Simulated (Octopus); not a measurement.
# WN2 (P-6m2) in Octopus: equation of state

Aim: energy against volume of WN2 in PBEsol, for its equilibrium volume and stiffness.

Program: Octopus 16.4. These are calculated values, not measurements. Logs are shortened: lines on timing, memory, paths and dates and some standing lists are left out, and cuts for length are marked.

**1. The crystal as given**

The structure is hexagonal, space group P-6m2 (No. 187). The conventional cell has a = 2.916 Å, b = 2.916 Å, c = 3.901 Å, α = 90.00°, β = 90.00°, γ = 120.00°. W (site symmetry -6m2) is surrounded by 6 N at 2.09 Å. N (site symmetry 3m) has 1 N at 1.42 Å as nearest neighbours.

The cell comes from a database or a generator and needn't be the stable form of this composition.

**2. Equation of state, PBEsol, 9.58 Å³/atom**

inp

```
CalculationMode = gs
UnitsOutput = eV_Angstrom
PeriodicDimensions = 3
ExperimentalFeatures = yes
PseudopotentialSet = pseudodojo_pbesol
%LatticeParameters
 1*angstrom | 1*angstrom | 1*angstrom
%
%LatticeVectors
 2.9164117219 | 0 | 0
 -1.4582058609 | 2.525686639 | 0
 0 | 0 | 3.90110873
%
%ReducedCoordinates
 "W" | 0.6666666667 | 0.3333333333 | 0.5
 "N" | 0 | 0 | 0.18175096
 "N" | 0 | 0 | 0.81824904
%
%Spacing
 0.12151716*angstrom | 0.12151716*angstrom | 0.12190965*angstrom
%
DerivativesOrder = 8
%KPointsGrid
 10 | 10 | 7
%
KPointsUseSymmetries = yes
XCFunctional = gga_x_pbe_sol + gga_c_pbe_sol
SmearingFunction = fermi_dirac
Smearing = 0.05*eV
ExtraStates = 9
Eigensolver = chebyshev_filter
ConvRelDens = 3e-7
MaximumIter = 120
```

Potentials or basis: pseudodojo_pbesol (PseudoDojo 0.4, PBEsol).

Command:

```console
OMP_NUM_THREADS=1 octopus > out.log
```

out.log:

```text
Running octopus

Version                : 16.4
Optional libraries     :

************************** Calculation Mode **************************
Input: [CalculationMode = gs]
**********************************************************************

Input: [SpinComponents = unpolarized]

******************************* Space ********************************
Octopus will run in 3 dimension(s).
Octopus will treat the system as periodic in 3 dimension(s).
**********************************************************************

Input: [AllElectronType = no]
Input: [PseudopotentialSet = pseudodojo_pbesol]
Reading Coordinates from ReducedCoordinates block

****************************** Species *******************************
  Species 'W'
    type             : pseudopotential
    file             : 'W.upf'
    file format      : UPF2
    valence charge   : 14.0
    atomic number    :  74
    form on file     : kleinman-bylander
    lmax             : 3
    llocal           : -1
    projectors per l : 2
    total projectors : 8
    application form : kleinman-bylander
    orbitals         : 10
    bound orbitals   : 10

  Species 'N'
    type             : pseudopotential
    file             : 'N.upf'
    file format      : UPF2
    valence charge   : 5.0
    atomic number    :   7
    form on file     : kleinman-bylander
    lmax             : 1
    llocal           : -1
    projectors per l : 2
    total projectors : 4
    application form : kleinman-bylander
    orbitals         :  4
    bound orbitals   :  4

**********************************************************************

***************************** Symmetries *****************************
Space group No.  187
International: P-6m2
Schoenflies: D3h^1
Info: The system has    12 symmorphic symmetries that can be used.
  Index                Rotation matrix                      Fractional translations
    1 :     1   0   0     0   1   0     0   0   1      0.000000    0.000000    0.000000
    2 :    -1  -1   0     1   0   0     0   0  -1      0.000000    0.000000    0.000000
    3 :     0   1   0    -1  -1   0     0   0   1      0.000000    0.000000    0.000000
    4 :     1   0   0     0   1   0     0   0  -1      0.000000    0.000000    0.000000
    5 :    -1  -1   0     1   0   0     0   0   1      0.000000    0.000000    0.000000
    6 :     0   1   0    -1  -1   0     0   0  -1      0.000000    0.000000    0.000000
    7 :     0  -1   0    -1   0   0     0   0  -1      0.000000    0.000000    0.000000
    8 :     1   1   0     0  -1   0     0   0   1      0.000000    0.000000    0.000000
    9 :    -1   0   0     1   1   0     0   0  -1      0.000000    0.000000    0.000000
   10 :     0  -1   0    -1   0   0     0   0   1      0.000000    0.000000    0.000000
   11 :     1   1   0     0  -1   0     0   0  -1      0.000000    0.000000    0.000000
   12 :    -1   0   0     1   1   0     0   0   1      0.000000    0.000000    0.000000
Info: The system also has     0 nonsymmorphic symmetries (not used for electrons).
**********************************************************************

Input: [CurvMethod = curv_affine]
Input: [DerivativesStencil = stencil_stargeneral]

****************************** Lattice *******************************
  Lattice Vectors [A]
    2.916412    0.000000    0.000000
   -1.458206    2.525687    0.000000
    0.000000    0.000000    3.901109
  Cell volume =            28.7353 [A^3]
  Reciprocal-Lattice Vectors [A^-1]
    2.154423    1.243857   -0.000000
    0.000000    2.487714    0.000000
    0.000000   -0.000000    1.610615
  Cell angles [degree]
    alpha =   90.000
    beta  =   90.000
    gamma =  120.000
**********************************************************************

Checking if the generated full k-point grid is symmetric

    56 k-points generated from parameters :
 ---------------------------------------------------
    n =   10   10    7

    s1  =  0.00  0.00  0.50

   index |      weight  |             coordinates              |
       1 |     0.001429 |    0.000000    0.000000    0.000000  |
       2 |     0.008571 |    0.100000    0.000000    0.000000  |
       3 |     0.002857 |    0.000000    0.000000    0.142857  |
       4 |     0.008571 |    0.100000    0.100000    0.000000  |
       5 |     0.017143 |    0.100000    0.000000    0.142857  |
       6 |     0.017143 |    0.100000    0.100000    0.142857  |
[... 96 lines left out ...]

Info: FFT grid dimensions       = 24 x 24 x 32
      Total grid size           = 18432 (      0.1 MiB )
Input: [FilterPotentials = filter_TS]
Info: Pseudopotential for W
  Radii for localized parts:
    local part     =  1.3 A
    non-local part =  1.5 A
    orbitals       =  5.6 A

Info: Pseudopotential for N
  Radii for localized parts:
    local part     =  1.2 A
    non-local part =  1.0 A
    orbitals       =  4.2 A

Input: [RelativisticCorrection = non_relativistic]
Input: [DFTULevel = dft_u_none]
Input: [MagneticConstrain = 0]

Info: Generating external potential
      done.
Input: [InteractionTiming = timing_exact]
Info: Octopus initialization completed.
Info: Starting calculation mode.
Info: Allocating ground state wave-functions
Info: Blocks of states
      Block       1 contains       4 states:       1 -       4
      Block       2 contains       4 states:       5 -       8
      Block       3 contains       4 states:       9 -      12
      Block       4 contains       4 states:      13 -      16
      Block       5 contains       4 states:      17 -      20
      Block       6 contains       1 states:      21 -      21
Info: Ground-state allocation done.
Info: Could not find 'restart/gs' directory for restart.
Info: No restart information will be read.

** Warning:
**   Unable to read wavefunctions.
**   Starting from scratch!

**************************** Eigensolver *****************************
Input: [Eigensolver = chebyshev_filter]
Input: [SubspaceDiagonalization = standard]
**********************************************************************

Input: [MixField = potential] (what to mix during SCF cycles)
Input: [MixingScheme = broyden]
Info: Mixing uses    4 steps and restarts after   20 steps.
Input: [LCAOStart = lcao_states]
Input: [LCAOScaleFactor = 1.000]
Input: [LCAOMaximumOrbitalRadius = 10.58 A]

** Warning:
**   Cannot do LCAO for all states because there are not enough atomic orbitals.
**   Required: 21. Available: 18. 3 orbitals will be randomized.

Info: Unnormalized total charge =     24.004076
Info: Renormalized total charge =     24.000000

** Warning:
**   Symmetrization discrepancy ratio (scalar) =  1.50942E-05

Info: Setting up Hamiltonian.
Info: Performing initial LCAO calculation with     18 orbitals.
Info: Getting Hamiltonian matrix elements.

Eigenvalues [eV]
 #st  Spin   Eigenvalue      Occupation
#k =       1, k = (  0.000000,  0.000000,  0.000000)
   1   --   -64.214895       2.000000
   2   --   -28.675900       2.000000
   3   --   -28.352374       2.000000
   4   --   -28.352373       2.000000
   5   --   -12.181509       2.000000
   6   --    -4.084385       2.000000
[... 10 lines left out ...]
  17   --    14.000904       2.000000
  18   --    18.071329       0.000000
#k =       2, k = (  0.100000,  0.000000,  0.000000)
   1   --   -64.191991       2.000000
   2   --   -28.647999       2.000000
   3   --   -28.354896       2.000000
   4   --   -28.315929       2.000000
   5   --   -11.987782       2.000000
   6   --    -4.083570       2.000000
[... 10 lines left out ...]
  17   --    14.568942       1.995484
  18   --    18.365667       0.000000
[... 54 further k-points ...]
Fermi energy =    14.873490 eV
Generating random wavefunctions for states       19 and above
Orthogonalizing wavefunctions.
Info: Ground-state restart information will be written to 'restart/gs'.
Info: SCF using complex wavefunctions.
Info: Starting SCF iteration.

** Warning:
**   Symmetrization discrepancy ratio (scalar) =  7.01697E-02

*********************** SCF CYCLE ITER #    1 ************************
 etot  = -2.62776632E+03 abs_ev   =  7.41E+01 rel_ev   =  2.52E-01
 ediff =        9.66E+01 abs_dens =  2.71E+00 rel_dens =  1.13E-01
Matrix vector products: 1400
Converged eigenvectors: 0

#  State  KPoint  Eigenvalue [eV]  Occupation    Error
      1       1      -64.218022    2.000000   ( 7.3E-06)
      1       3      -64.217943    2.000000   ( 6.6E-06)
      1       8      -64.217766    2.000000   ( 1.0E-05)
      1      19      -64.217624    2.000000   ( 1.4E-05)
      1       2      -64.212029    2.000000   ( 1.0E-05)
      1       5      -64.211951    2.000000   ( 1.0E-05)
      1      11      -64.211776    2.000000   ( 1.2E-05)
      1      22      -64.211636    2.000000   ( 1.9E-05)
[... 23 lines left out ...]
     21      19       30.380739    0.000000   ( 2.2E-01)
     21      50       30.468770    0.000000   ( 2.4E-01)
     21      22       30.534617    0.000000   ( 2.0E-01)
     21      12       30.689021    0.000000   ( 2.3E-01)
     21      15       30.729363    0.000000   ( 2.5E-01)
     21      24       30.868926    0.000000   ( 2.3E-01)
     21      10       31.093819    0.000000   ( 2.6E-01)
     21      47       31.263897    0.000000   ( 2.7E-01)

Density of states:

--------------------------%-------------------------------------------
--------------------------%-------------------------------------------
--------------------------%-------------------------------------------
--------------------------%-----------------------------%-------------
--------------------------%-----------------------------%-------------
--------------------------%---------------------%-------%-------------
%-------------------------%-----------%--------%%---%--%%%%-----------
%------------------------%%-----------%---%---%%%%%%%--%%%%--%%-------
%------------------------%%-----------%---%%--%%%%%%%-%%%%%%-%%%-%----
%------------------------%%-----------%---%%-%%%%%%%%-%%%%%%%%%%%%%%%%
                                                     ^

Fermi energy =     9.547756 eV

**********************************************************************

*********************** SCF CYCLE ITER #    2 ************************
 etot  = -2.63976089E+03 abs_ev   =  1.49E-01 rel_ev   =  5.07E-04
 ediff =        4.41E-01 abs_dens =  1.71E+00 rel_dens =  7.12E-02
Matrix vector products: 1400
Converged eigenvectors: 0
[... 151 lines left out ...]
*********************** SCF CYCLE ITER #   15 ************************
 etot  = -2.62738015E+03 abs_ev   =  1.30E-05 rel_ev   =  4.50E-08
 ediff =        5.25E-08 abs_dens =  3.31E-06 rel_dens =  1.38E-07
Matrix vector products: 1400
Converged eigenvectors: 0

#  State  KPoint  Eigenvalue [eV]  Occupation    Error
      1       1      -65.506504    2.000000   ( 4.3E-08)
      1       3      -65.506433    2.000000   ( 5.5E-08)
      1       8      -65.506276    2.000000   ( 4.4E-08)
      1      19      -65.506150    2.000000   ( 5.5E-08)
      1       2      -65.500954    2.000000   ( 5.6E-08)
      1       5      -65.500885    2.000000   ( 5.4E-08)
      1      11      -65.500729    2.000000   ( 5.4E-08)
      1      22      -65.500605    2.000000   ( 5.5E-08)
[... 23 lines left out ...]
     21      13       26.747218    0.000000   ( 4.0E-02)
     21       8       26.755949    0.000000   ( 3.1E-02)
     21      16       26.773750    0.000000   ( 3.5E-02)
     21      11       27.141816    0.000000   ( 4.1E-02)
     21      28       27.532903    0.000000   ( 2.5E-02)
     21      24       27.816301    0.000000   ( 2.2E-02)
     21      19       28.067679    0.000000   ( 1.6E-02)
     21      22       28.648733    0.000000   ( 2.1E-02)

Density of states:

--------------------------%-------------------------------------------
--------------------------%-------------------------------------------
--------------------------%-------------------------------------------
--------------------------%-------------------------------------------
--------------------------%-------------------------------------------
--------------------------%-------------------------------%-----------
--------------------------%----------------------%---%---%%-----------
%-------------------------%----------------------%%%-%---%%-----%-----
%-------------------------%--------------%---%---%%%%%%-%%%%%%%%%%%---
%-------------------------%-------------%%--%%--%%%%%%%-%%%%%%%%%%%%--
                                                       ^

Fermi energy =     9.755351 eV

**********************************************************************

Info: SCF converged in   15 iterations

** Warning:
**   Some of the states are not fully converged!

Info: Number of matrix-vector products:      21000
Info: Finished writing information to 'restart/gs'.

Octopus emitted 19 warnings.
```

Wall time 8.2 min (1 thread of AMD EPYC 7R43 (Zen 3), shared host); peak memory 1.2 GiB.

Results:

```yaml
Free_energy: -2627.3802 eV
Largest_force: 0.149 eV/Å
Band_gap_on_the_k_mesh: 1.57 eV, direct
```

Caveat: spin-orbit coupling is left out, which moves the levels of the heavy elements; an odd mesh through Γ misses points on the zone boundary, where band edges often lie.

**3. Equation of state, PBEsol, 9.39 Å³/atom (volume scaled by 0.98)**

inp: that of step 2 with these lines changed.

```diff
@@ -9,5 +9,5 @@
 %LatticeVectors
- 2.9164117219 | 0 | 0
- -1.4582058609 | 2.525686639 | 0
- 0 | 0 | 3.90110873
+ 2.8968378991 | 0 | 0
+ -1.4484189495 | 2.5087352112 | 0
+ 0 | 0 | 3.8749260033
 %
@@ -19,3 +19,3 @@
 %Spacing
- 0.12151716*angstrom | 0.12151716*angstrom | 0.12190965*angstrom
+ 0.12070158*angstrom | 0.12070158*angstrom | 0.12109144*angstrom
 %
```

Potentials or basis: pseudodojo_pbesol (PseudoDojo 0.4, PBEsol).

Command:

```console
OMP_NUM_THREADS=1 octopus > out.log
```

It took 7 min on 1 thread of AMD EPYC 7R43 (Zen 3), shared host; peak memory 1.2 GiB.

The run converged. Its results:

| Quantity | Value |
| --- | --- |
| Free energy | -2627.3869 eV |
| Largest force | 0.070 eV/Å |
| Band gap on the k mesh | 1.64 eV, indirect (least direct gap 1.65 eV) |

Caveat: spin-orbit coupling is left out, which moves the levels of the heavy elements; an odd mesh through Γ misses points on the zone boundary, where band edges often lie.

**4. Equation of state, PBEsol, 9.77 Å³/atom (volume scaled by 1.02)**

inp: that of step 3 with these lines changed.

```diff
@@ -9,5 +9,5 @@
 %LatticeVectors
- 2.8968378991 | 0 | 0
- -1.4484189495 | 2.5087352112 | 0
- 0 | 0 | 3.8749260033
+ 2.9357262697 | 0 | 0
+ -1.4678631348 | 2.542413528 | 0
+ 0 | 0 | 3.9269446401
 %
@@ -19,3 +19,3 @@
 %Spacing
- 0.12070158*angstrom | 0.12070158*angstrom | 0.12109144*angstrom
+ 0.12232193*angstrom | 0.12232193*angstrom | 0.12271702*angstrom
 %
```

Command:

```console
OMP_NUM_THREADS=1 octopus > out.log
```

Run time: 8.4 min. Hardware: 1 thread of AMD EPYC 7R43 (Zen 3), shared host; peak memory 1.2 GiB.

Results (log left out):

```
Free energy            : -2627.3475 eV
Largest force          : 0.220 eV/Å
Band gap on the k mesh : 1.50 eV, direct
```

Caveat: spin-orbit coupling is left out, which moves the levels of the heavy elements; an odd mesh through Γ misses points on the zone boundary, where band edges often lie.

**5. Equation of state, PBEsol, 9.20 Å³/atom (volume scaled by 0.96)**

inp: that of step 4 with these lines changed.

```diff
@@ -9,5 +9,5 @@
 %LatticeVectors
- 2.9357262697 | 0 | 0
- -1.4678631348 | 2.542413528 | 0
- 0 | 0 | 3.9269446401
+ 2.8769959209 | 0 | 0
+ -1.4384979604 | 2.491551554 | 0
+ 0 | 0 | 3.8483845813
 %
@@ -19,3 +19,3 @@
 %Spacing
- 0.12232193*angstrom | 0.12232193*angstrom | 0.12271702*angstrom
+ 0.11987483*angstrom | 0.11987483*angstrom | 0.12026202*angstrom
 %
```

Command:

```console
OMP_NUM_THREADS=1 octopus > out.log
```

It took 9.7 min on 1 thread of AMD EPYC 7R43 (Zen 3), shared host; peak memory 1.2 GiB.

The run converged. Its results:

| Property | Result |
| --- | --- |
| Free energy | -2627.3649 eV |
| Largest force | 0.015 eV/Å |
| Band gap on the k mesh | 1.67 eV, indirect (least direct gap 1.72 eV) |

Caveat: spin-orbit coupling is left out, which moves the levels of the heavy elements; an odd mesh through Γ misses points on the zone boundary, where band edges often lie.

**6. Equation of state, PBEsol, 9.96 Å³/atom (volume scaled by 1.04)**

inp: that of step 5 with these lines changed.

```diff
@@ -9,5 +9,5 @@
 %LatticeVectors
- 2.8769959209 | 0 | 0
- -1.4384979604 | 2.491551554 | 0
- 0 | 0 | 3.8483845813
+ 2.9547899615 | 0 | 0
+ -1.4773949807 | 2.5589231694 | 0
+ 0 | 0 | 3.9524449951
 %
@@ -19,3 +19,3 @@
 %Spacing
- 0.11987483*angstrom | 0.11987483*angstrom | 0.12026202*angstrom
+ 0.12311625*angstrom | 0.12311625*angstrom | 0.12351391*angstrom
 %
```

Potentials or basis: pseudodojo_pbesol (PseudoDojo 0.4, PBEsol).

Command:

```console
OMP_NUM_THREADS=1 octopus > out.log
```

Run time: 10 min. Hardware: 1 thread of AMD EPYC 7R43 (Zen 3), shared host; peak memory 1.2 GiB.

Results (log left out):

| Property | Result |
| --- | --- |
| Free energy | -2627.2916 eV |
| Largest force | 0.285 eV/Å |
| Band gap on the k mesh | 1.43 eV, direct |

Caveat: spin-orbit coupling is left out, which moves the levels of the heavy elements; an odd mesh through Γ misses points on the zone boundary, where band edges often lie.

**7. Equation of state, PBEsol**

Potentials or basis: pseudodojo_pbesol (PseudoDojo 0.4, PBEsol).

No new run: the results of the series are fitted here.

Results:

```
Equilibrium volume                        : 9.43 Å³/atom
Bulk modulus at fixed shape and positions : 385 GPa
Pressure derivative of the bulk modulus   : 4.4 (rough: it moves with the points fitted)
```

Energy against volume, from the lowest point:
```tsv
volume (Å³/atom)	energy (meV/atom)
9.195	7.33
9.387	0.00
9.578	2.25
9.770	13.15
9.962	31.76
```

Caveat: the number of grid points is fixed, so the spacing changes with the cell, which shifts volumes and moduli; the cell was scaled at fixed shape and fractional positions, which overstates the stiffness of a crystal with free parameters, most of all of layers and chains.
